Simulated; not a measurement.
# Cu2O (Cuprite) (Pn-3m): convergence with wavefunction cutoff

Aim: find how far wavefunction cutoff must go before the results for Cu2O (Cuprite) settle, at PBEsol. This setting moves, with any that are tied to it; all else stays.

Everything below comes from runs of the program. Logs are shortened: lines on timing, memory, paths and dates and some standing lists are left out, and cuts for length are marked.

### 1 The crystal as given

Symmetry: Pn-3m, No. 224, cubic system. Conventional cell: a = 4.260 Å, b = 4.260 Å, c = 4.260 Å, α = 90.00°, β = 90.00°, γ = 90.00°. Around Cu (site symmetry -3m) lie 2 O at 1.84 Å. O (site symmetry -43m) is surrounded by 4 Cu at 1.84 Å.

### 2 With wavefunction cutoff 200 eV

input.yaml reads:

```yaml
crystal:
  lattice:
    - [4.26, 0.0, 0.0]
    - [0.0, 4.26, 0.0]
    - [0.0, 0.0, 4.26]
  atoms:
    - { symbol: Cu, position: [0.75, 0.25, 0.75] }
    - { symbol: Cu, position: [0.75, 0.75, 0.25] }
    - { symbol: Cu, position: [0.25, 0.75, 0.75] }
    - { symbol: Cu, position: [0.25, 0.25, 0.25] }
    - { symbol: O, position: [0.5, 0.5, 0.5] }
    - { symbol: O, position: [0.0, 0.0, 0.0] }
hamiltonian:
  xc: pbesol
  pseudopotentials: { kind: paw }
kpoints:
  mp_grid: { grid: [5, 5, 5] }
scf:
  occupations: { method: cold, width: 0.05 }
output:
  forces: true
  stress: true
  eigenvalues: true
basis:
  ecutwfc: "200 eV"
```

Potentials or basis: built-in PAW.

Started as:

```sh
dft run input.yaml --threads 2 --pin off --max-ram 5632MiB --backend cpu --events-out ev --progress --plain --runs-dir out
```

The program printed:

```text
Warning: basis.ecutwfc = 200 eV is below the records' recommended 420 eV, and the density's cutoff is lower with it unless basis.ecutrho_ratio is high enough to keep the records' density cutoff: compare with a run at a higher cutoff
Warning: RAYON_NUM_THREADS=2 ignored (pool sized by the plan → 2); use --threads N
Engine: dft, x86_64-unknown-linux-gnu
Pseudopotentials: kind: paw
Pseudopotential: Cu, paw, valence charge 19, recommended cutoff 420 eV (normal), Cu.paw
Pseudopotential: O, paw, valence charge 6, recommended cutoff 420 eV (normal), O.paw
Functional definition: PBEsol
  exchange = pbesol_x
  correlation = pbesol_c
Crystal: 6 atoms, lattice volume = 77.309 Å³
Basis set: ecut = 200 eV, 485 PW (Γ), exchange–correlation on 40×40×40 points (8 copies of the dense FFT grid, shifted against one another)
Bands: 53, of which v1, the nominal top of the filled ones, is band 44 counted from 1 (43 counted from 0)
Symmetry: 48 space group operations
Space group: Pn-3m (ITA 224), of the structure as read, at distance tolerance 4.3e-5 Å
k-points: 10 of 125
Non-local potential: Cu, projectors of the file, l = 0: 3, l = 1: 2, l = 2: 3, l = 3: 1
Non-local potential: O, projectors of the file, l = 0: 2, l = 1: 2, l = 2: 1
PAW form: soft (Blöchl's): semilocal exchange-correlation on the pseudo side does not see the compensation charge
PAW frozen core: Cu, regenerated for the run's functional, and the local potential with it (the file was generated under x = pbe(κ = 0.804, μ = 0.2195149727645171), c = pbe(β = 0.06672455060314922))
PAW frozen core: O, regenerated for the run's functional, and the local potential with it (the file was generated under x = pbe(κ = 0.804, μ = 0.2195149727645171), c = pbe(β = 0.06672455060314922))
PAW one-centre angular grid: Cu, 590 points (default); XC on 64 Gauss nodes
PAW one-centre angular grid: O, 110 points (default); XC on 64 Gauss nodes
Initial density: superposition of atomic densities (neutral atoms: chi_scale 0, normalization atom), corrected by the library's trained network
Initial wavefunctions: pseudopotential atomic-orbital guess
Functional: x = pbesol(κ = 0.804, μ = 0.12345679012345678), c = pbesol(β = 0.046)
SCF iter   1: F=—  HF=-27413.049435 eV  |F-HF|=—  |Δ(HF+E_count)|=         —  Δρ=2.17e-1  dr2=1.57e1  ethr=1.77e-3  ⟨swp⟩=5.0  Hψ=1563  notcnv=0  defer=4
preconditioner: auto → LDOS  [insulator: Δε(μ)=0.070 eV  Ē_g=9.799 eV  σ=0.050 eV  W_gap=0.85  n_scr=26 (ndim 8)  ℏωp=31.6 eV  f_vac=0.039  D(μ)=2.04/eV (n_scr^D=18)  ε∞_Penn≈11.4  β→1.0]
SCF iter   2: F=—  HF=-27440.787228 eV  |F-HF|=—  |Δ(HF+E_count)|=    2.77e1  S|Δr|=    0.00e0  Δρ=4.68e-1  dr2=9.49e1  ethr=1.77e-3  ⟨swp⟩=4.0  Hψ=1744  notcnv=0  defer=30  recentre
preconditioner: auto → Resta (q_TF=auto, 2.788 Å⁻¹)  ε∞=4.4  [insulator: Δε(μ)=2.702 eV  Ē_g=17.044 eV  σ=0.050 eV  W_gap=1.00  n_scr=26 (ndim 8)  ℏωp=31.6 eV  f_vac=0.036  D(μ)=0.00/eV (n_scr^D=0)  ε∞_Penn≈4.4  β→0.5]
SCF iter   3: F=—  HF=-27401.635656 eV  |F-HF|=—  |Δ(HF+E_count)|=    3.92e1  S|Δr|=    0.00e0  Δρ=1.04e-1  dr2=6.14e0  ethr=1.77e-3  ⟨swp⟩=3.0  Hψ=1426  notcnv=0  defer=30
SCF iter   4: F=—  HF=-27402.314926 eV  |F-HF|=—  |Δ(HF+E_count)|=   6.79e-1  S|Δr|=    0.00e0  Δρ=1.45e-1  dr2=9.72e0  ethr=1.77e-3  ⟨swp⟩=2.9  Hψ=1079  notcnv=0  defer=26
automatic band count: iteration 4 solves 52 bands in place of 53: the levels show a gap, and the empty bands left out lie too high to hold charge; the band table lists the bands solved (type scf.n_extra_bands for more)
SCF iter   5: F=—  HF=-27401.381517 eV  |F-HF|=—  |Δ(HF+E_count)|=   9.33e-1  S|Δr|=    0.00e0  Δρ=1.20e-1  dr2=6.55e0  ethr=1.77e-3  ⟨swp⟩=2.0  Hψ=877  notcnv=0  defer=26
SCF iter   6: F=—  HF=-27400.001133 eV  |F-HF|=—  |Δ(HF+E_count)|=    1.38e0  S|Δr|=    0.00e0  Δρ=8.81e-3  dr2=2.95e-2  ethr=1.77e-3  ⟨swp⟩=2.3  Hψ=1009  notcnv=0  defer=18
automatic band count: iteration 6 solves 51 bands in place of 52: the levels show a gap, and the empty bands left out lie too high to hold charge; the band table lists the bands solved (type scf.n_extra_bands for more)
SCF iter   7: F=—  HF=-27399.994748 eV  |F-HF|=—  |Δ(HF+E_count)|=   6.38e-3  S|Δr|=    0.00e0  Δρ=2.80e-3  dr2=4.58e-3  ethr=3.36e-5  ⟨swp⟩=2.1  Hψ=871  notcnv=0  defer=18
SCF iter   8: F=—  HF=-27399.994089 eV  |F-HF|=—  |Δ(HF+E_count)|=   6.60e-4  S|Δr|=    0.00e0  Δρ=1.75e-3  dr2=1.67e-3  ethr=5.21e-6  ⟨swp⟩=1.0  Hψ=492  notcnv=0  defer=18
SCF iter   9: F=—  HF=-27399.993703 eV  |F-HF|=—  |Δ(HF+E_count)|=   3.85e-4  S|Δr|=    0.00e0  Δρ=3.58e-4  dr2=6.89e-5  ethr=1.90e-6  ⟨swp⟩=2.6  Hψ=728  notcnv=0  defer=18
SCF iter  10: F=—  HF=-27399.992345 eV  |F-HF|=—  |Δ(HF+E_count)|=   1.36e-3  S|Δr|=    0.00e0  Δρ=4.03e-5  dr2=8.60e-7  ethr=7.83e-8  ⟨swp⟩=2.0  Hψ=691  notcnv=0  defer=18
SCF iter  11: F=-27399.992344 eV  HF=-27399.992344 eV  |F-HF|=4.22e-10  |Δ(HF+E_count)|=   1.51e-7  S|Δr|=    0.00e0  Δρ=2.82e-6  dr2=4.02e-9  ethr=1.14e-10  ⟨swp⟩=7.0  Hψ=1947  notcnv=0
SCF 1 converged in 11 iterations: F = -27399.992344 eV  dr2 = 4.02e-9
SCF converged after 11 iterations
Stability not checked: this state was not tested for a lower state beside it, because cold or Methfessel-Paxton smearing, or corrected tetrahedra, fill the levels in a way that the test cannot read (fill_not_monotonic; see scf.lower_state_search)
Free energy (F): -27399.992344 eV
Harris-Foulkes:  -27399.992344 eV  (|F-HF|=4.22e-10)
Internal energy: -27399.992677 eV  (E = F + TS)
E sigma→0 (E₀):  -27399.992455 eV
Entropy (-TS):   0.000333 eV (0.055 meV/atom)
Fermi energy:    9.971531 eV
Step filling:    the computed levels leave a gap of 0.0000 eV = 0.0 smearing widths at the electron count; against every level under it full and every level over it empty, smearing changes F+E_penalty+E_count by +0.423 meV and its σ→0 estimate by +0.312 meV
--- Per-component energies (eV) ---
  E_band       = -1998.943108
  E_kinetic    = 1663.547737
  E_local      = -19919.652913  (includes V_loc(G=0)·N_el)
  E_nonlocal   = 2014.547595
  E_hartree    = 8761.059744
  E_xc         = -502.271208
  E_vxc        = -648.722828  (∫ρ·V_xc dr)
  E_paw        = -7167.868969  (= ΣΔE_a)
  E_vpaw       = -2630.784301  (= ΣTr[D̂ρ^β])
  E_aug_tail   = 0.009102  (compensation charges beyond the density's cutoff)
  E_ewald      = -12250.259150
  E_core_change = 0.895385  (= ΣΔE_core)
  E_smearing   = 0.000333  (= −TS)
  E_closure    = 0.000000  (closes the sum)
  Σ components = -27399.992344   (vs F -27399.992344, Δ=0.00e0)
--- Forces (eV/Å), atoms counted from 1 ---
  atom   1  Cu     0.00000000    -0.00000000    -0.00000000
  atom   2  Cu     0.00000000    -0.00000000    -0.00000000
  atom   3  Cu     0.00000000    -0.00000000    -0.00000000
  atom   4  Cu     0.00000000    -0.00000000     0.00000000
  atom   5  O      0.00000000    -0.00000000     0.00000000
  atom   6  O      0.00000000    -0.00000000    -0.00000000
  max |Σ_I F_I| component: 5.78e-18 eV/Å
--- Stress (GPa, compression-positive) ---
       18.993140       0.000000       0.000000
        0.000000      18.993140       0.000000
        0.000000       0.000000      18.993140
  P = ⅓ Tr σ = 18.9931 GPa (189.931 kbar)
--- Band table (eV; the first three rows and the last of 10) ---
  k-point 0: bands = ["-104.1881", "-103.5756", "-103.5756", "-103.5756", "-61.6596", "-61.6596", "-61.6596", "-61.3147", "-61.3147", "-61.3147", "-61.2203", "-61.2203", "-61.2203", "-60.8704", "-60.7026", "-60.7026", "-10.5444", "-9.8648", "3.0251", "3.0251", "3.0251", "5.2198", "5.9585", "5.9585", "6.0233", "6.0233", "6.0233", "6.3611", "6.3611", "6.3611", "6.9915", "6.9915", "7.4743", "7.4743", "7.4743", "7.7947", "7.7947", "7.7947", "8.0019", "8.0019", "8.0019", "9.7408", "9.9417", "9.9417", "9.9417", "12.2115", "12.2115", "19.0015", "19.0015", "19.0015", "20.3741"]
  k-point 1: bands = ["-103.7995", "-103.7193", "-103.6676", "-103.6676", "-61.5664", "-61.5664", "-61.3973", "-61.3795", "-61.3795", "-61.3097", "-61.3097", "-61.2471", "-61.2139", "-61.0577", "-60.8567", "-60.7827", "-10.4840", "-9.9523", "2.9969", "3.1186", "3.1186", "5.0548", "5.5701", "5.5701", "5.6485", "6.0118", "6.3519", "6.4372", "6.9056", "6.9056", "7.2132", "7.2327", "7.2833", "7.4404", "7.4404", "7.4950", "7.6161", "7.7500", "7.7500", "7.9244", "7.9244", "9.0491", "9.9304", "9.9304", "10.3847", "12.7162", "13.0835", "18.2402", "18.4487", "18.8454", "18.8454"]
  k-point 2: bands = ["-104.0191", "-103.9675", "-103.5326", "-103.5326", "-61.6308", "-61.5455", "-61.5455", "-61.4819", "-61.3813", "-61.3813", "-61.1364", "-61.1364", "-61.0880", "-61.0798", "-60.9870", "-60.9833", "-10.3352", "-10.1158", "3.4068", "3.4068", "3.5372", "4.1977", "4.7687", "4.7687", "5.9712", "6.3627", "6.6756", "6.6941", "6.8603", "6.9377", "6.9377", "6.9895", "7.0226", "7.2704", "7.3688", "7.4498", "7.4498", "7.7440", "7.8860", "7.8860", "8.2531", "8.2531", "9.6949", "9.6949", "11.9752", "13.2265", "14.1311", "16.0701", "18.4879", "18.4879", "18.6464"]
  k-point 9: bands = ["-103.8599", "-103.8599", "-103.8511", "-103.7138", "-61.6892", "-61.6293", "-61.6293", "-61.5405", "-61.5405", "-61.5123", "-61.3502", "-61.3502", "-61.1736", "-61.0448", "-60.9904", "-60.9904", "-10.4093", "-9.9909", "2.9992", "3.0881", "3.0881", "4.9874", "5.1518", "5.1518", "6.3181", "6.3181", "6.3378", "6.4313", "6.4313", "6.5797", "6.6479", "6.6479", "7.1140", "7.1693", "7.1693", "7.4892", "7.4892", "7.5710", "7.5710", "7.5799", "8.5169", "8.8070", "9.1074", "9.1074", "13.1033", "13.6200", "13.6200", "14.8959", "15.5805", "15.5805", "18.6634"]
```

Wall time 4.3 s (2 threads of Intel Xeon at 2.50GHz (Skylake/Cascade Lake), shared host); peak memory 0.3 GiB.

Results:

| Item | Value |
| --- | --- |
| Free energy | -27399.9923 eV |
| Pressure | 19.0 GPa |
| Band gap on the k mesh | none (metal or under the smearing width) |

### 3 With wavefunction cutoff 250 eV

input.yaml: that of step 2 with these lines changed.

```diff
@@ -24,2 +24,2 @@
 basis:
-  ecutwfc: "200 eV"
+  ecutwfc: "250 eV"
```

Potentials or basis: built-in PAW.

Started as:

```sh
dft run input.yaml --threads 2 --pin off --max-ram 5632MiB --backend cpu --events-out ev --progress --plain --runs-dir out
```

It took 5 s on 2 threads of Intel Xeon at 2.50GHz (Skylake/Cascade Lake), shared host; peak memory 0.32 GiB.

What came out:

| Quantity | Value |
| --- | --- |
| Free energy | -27461.0889 eV |
| Pressure | 1.0 GPa |
| Band gap on the k mesh | 0.51 eV, direct |

### 4 With wavefunction cutoff 300 eV

input.yaml: that of step 3 with these lines changed.

```diff
@@ -24,2 +24,2 @@
 basis:
-  ecutwfc: "250 eV"
+  ecutwfc: "300 eV"
```

Started as:

```sh
dft run input.yaml --threads 2 --pin off --max-ram 5632MiB --backend cpu --events-out ev --progress --plain --runs-dir out
```

It took 6.7 s on 2 threads of Intel Xeon at 2.50GHz (Skylake/Cascade Lake), shared host; peak memory 0.33 GiB.

What came out:

```yaml
Free_energy: -27471.9581 eV
Pressure: -4.2 GPa
Band_gap_on_the_k_mesh: 0.49 eV, direct
```

### 5 With wavefunction cutoff 350 eV

input.yaml: that of step 4 with these lines changed.

```diff
@@ -24,2 +24,2 @@
 basis:
-  ecutwfc: "300 eV"
+  ecutwfc: "350 eV"
```

Started as:

```sh
dft run input.yaml --threads 2 --pin off --max-ram 5632MiB --backend cpu --events-out ev --progress --plain --runs-dir out
```

It took 7.4 s on 2 threads of Intel Xeon at 2.50GHz (Skylake/Cascade Lake), shared host; peak memory 0.35 GiB.

What came out:

```
Free energy            : -27473.6833 eV
Pressure               : -3.3 GPa
Band gap on the k mesh : 0.49 eV, direct
```

### 6 With wavefunction cutoff 400 eV

input.yaml: that of step 5 with these lines changed.

```diff
@@ -24,2 +24,2 @@
 basis:
-  ecutwfc: "350 eV"
+  ecutwfc: "400 eV"
```

Potentials or basis: built-in PAW.

Started as:

```sh
dft run input.yaml --threads 2 --pin off --max-ram 5632MiB --backend cpu --events-out ev --progress --plain --runs-dir out
```

It took 7 s on 2 threads of Intel Xeon at 2.50GHz (Skylake/Cascade Lake), shared host; peak memory 0.37 GiB.

Results (log left out):

```yaml
Free_energy: -27473.9017 eV
Pressure: -3.3 GPa
Band_gap_on_the_k_mesh: 0.50 eV, direct
```

### 7 With wavefunction cutoff 450 eV

input.yaml: that of step 6 with these lines changed.

```diff
@@ -24,2 +24,2 @@
 basis:
-  ecutwfc: "400 eV"
+  ecutwfc: "450 eV"
```

Started as:

```sh
dft run input.yaml --threads 2 --pin off --max-ram 5632MiB --backend cpu --events-out ev --progress --plain --runs-dir out
```

Wall time 6.6 s (2 threads of Intel Xeon at 2.50GHz (Skylake/Cascade Lake), shared host); peak memory 0.38 GiB.

Results (log left out):

| Item | Value |
| --- | --- |
| Free energy | -27473.9348 eV |
| Pressure | -3.2 GPa |
| Band gap on the k mesh | 0.50 eV, direct |

### 8 With wavefunction cutoff 500 eV

input.yaml: that of step 7 with these lines changed.

```diff
@@ -24,2 +24,2 @@
 basis:
-  ecutwfc: "450 eV"
+  ecutwfc: "500 eV"
```

Started as:

```sh
dft run input.yaml --threads 2 --pin off --max-ram 5632MiB --backend cpu --events-out ev --progress --plain --runs-dir out
```

Wall time 8.6 s (2 threads of Intel Xeon at 2.50GHz (Skylake/Cascade Lake), shared host); peak memory 0.4 GiB.

Results (log left out):

- Free energy: -27473.9430 eV
- Pressure: -3.2 GPa
- Band gap on the k mesh: 0.50 eV, direct

### 9 With wavefunction cutoff 600 eV

input.yaml: that of step 8 with these lines changed.

```diff
@@ -24,2 +24,2 @@
 basis:
-  ecutwfc: "500 eV"
+  ecutwfc: "600 eV"
```

Potentials or basis: built-in PAW.

Started as:

```sh
dft run input.yaml --threads 2 --pin off --max-ram 5632MiB --backend cpu --events-out ev --progress --plain --runs-dir out
```

It took 11 s on 2 threads of Intel Xeon at 2.50GHz (Skylake/Cascade Lake), shared host; peak memory 0.43 GiB.

The run converged. Its results:

```
Free energy            : -27473.9460 eV
Pressure               : -3.2 GPa
Band gap on the k mesh : 0.50 eV, direct
```

### 10 With wavefunction cutoff 800 eV

input.yaml: that of step 9 with these lines changed.

```diff
@@ -24,2 +24,2 @@
 basis:
-  ecutwfc: "600 eV"
+  ecutwfc: "800 eV"
```

Started as:

```sh
dft run input.yaml --threads 2 --pin off --max-ram 5632MiB --backend cpu --events-out ev --progress --plain --runs-dir out
```

Run time: 12 s. Hardware: 2 threads of Intel Xeon at 2.50GHz (Skylake/Cascade Lake), shared host; peak memory 0.49 GiB.

The run converged. Its results:

| Quantity | Value |
| --- | --- |
| Free energy | -27473.9478 eV |
| Pressure | -3.2 GPa |
| Band gap on the k mesh | 0.50 eV, direct |

### 11 Summary

```
wavefunction cutoff  energy less the tightest run, at zero smearing (meV/atom)  pressure (GPa)  gap on the mesh (eV)  SCF cycles  CPU time (s)  peak memory (GiB)
             200 eV                                                   12325.89           18.99                 0.000          11           3.6                0.3
             250 eV                                                    2143.16            1.03                 0.511           9           3.7               0.32
             300 eV                                                     331.63           -4.22                 0.487           8           4.3               0.33
             350 eV                                                      44.08           -3.26                 0.493           8           4.7               0.35
             400 eV                                                       7.69           -3.25                 0.498           8           5.6               0.37
             450 eV                                                       2.16           -3.20                 0.499           8             6               0.38
             500 eV                                                       0.80           -3.20                 0.499           8           6.8                0.4
             600 eV                                                       0.30           -3.21                 0.499           8           8.9               0.43
             800 eV                                                       0.00           -3.22                 0.499           8            12               0.49
```

Against the tightest run, the energy stays within 1 meV/atom from 500 eV on; the pressure stays within 0.1 GPa from 350 eV on; the gap on the mesh stays within 0.01 eV from 350 eV on. The tightest run that finished is the yardstick and may itself not be fully converged.

Caveats: odd divisions of the mesh miss points on the zone boundary, where band edges often lie, so the gap on the mesh can be too wide; the PAW data sets come from PBE, with cores solved anew for the run's functional, which leaves a small shift of forces and pressure.
